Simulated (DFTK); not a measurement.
Here is a DFTK 0.8.2 calculation.

The input run.jl:

```julia
using DFTK
using PseudoPotentialData
using Unitful, UnitfulAtomic
using LinearAlgebra, Printf
include("save.jl")
disable_threading()

# lattice vectors are the columns
lattice = austrip(1u"Å") * [     1.5792827      1.5792827            0.0;
              -2.23429939     2.23429939            0.0;
                      0.0            0.0     4.48659404]
symbols   = [:W, :Mo]
positions = [[0.5, 0.5, 0.5],
             [0.0, 0.0, 0.0]]
pseudopotentials = PseudoFamily("dojo.nc.sr.pbe.v0_4_1.standard.upf")
elements = Dict(s => ElementPsp(s, pseudopotentials) for s in unique(symbols))
atoms    = [elements[s] for s in symbols]

build_model(lattice, positions; symmetries=true) =
    model_DFT(lattice, atoms, positions;
              functionals=PBE(),
              temperature=austrip(0.05u"eV"),
              smearing=Smearing.FermiDirac(),
              symmetries)
Ecut  = 40.0  # hartree
kgrid = [10, 10, 6]
tol   = 1e-6
to_GPa = ustrip(uconvert(u"GPa", 1u"hartree/bohr^3"))

model = build_model(lattice, positions)
basis = PlaneWaveBasis(model; Ecut, kgrid)
display(basis)
scfres = self_consistent_field(basis;
                               tol,
                               nbandsalg=AdaptiveBands(model; n_bands_converge=19))
display(scfres.energies)
@printf "Fermi level: %.6f eV\n" ustrip(auconvert(u"eV", something(scfres.εF, NaN)))
forces = compute_forces_cart(scfres)
println("Forces (eV/Å)")
for (s, f) in zip(symbols, forces)
    @printf "%-3s %12.6f %12.6f %12.6f\n" s ustrip.(auconvert.(u"eV/Å", f))...
end
stress = compute_stresses_cart(scfres)
println("Stress (GPa)")
display(round.(stress * to_GPa; digits=4))
println("Levels at the first k-point (eV): ", round.(ustrip.(auconvert.(u"eV", scfres.eigenvalues[1][1:scfres.n_bands_converge])); digits=4))
save_scf!(scfres; forces, stress)
```

Potentials or basis: dojo.nc.sr.pbe.v0_4_1.standard.upf (PBE).

Run with:

```sh
$ julia --threads=1 run.jl  # save.jl only writes the numbers to a file and isn't shown; printed stress counts tension as positive; times include loading and compiling
```

Estimate the pressure.

2.7 GPa.

What does it give for the band gap on the k mesh?

None (metal or under the smearing width).

Stress tensor (GPa, compression positive):
```
3.68 0.00 0.00
0.00 2.73 0.00
0.00 0.00 1.80
```

Spin-orbit coupling is left out, which matters for the levels of W.

The PBE single point behind this (2 atoms in its input) took 2.8 min on one thread of AMD EPYC 9R45 (Zen 5). The host was shared with other jobs, which can slow a run.
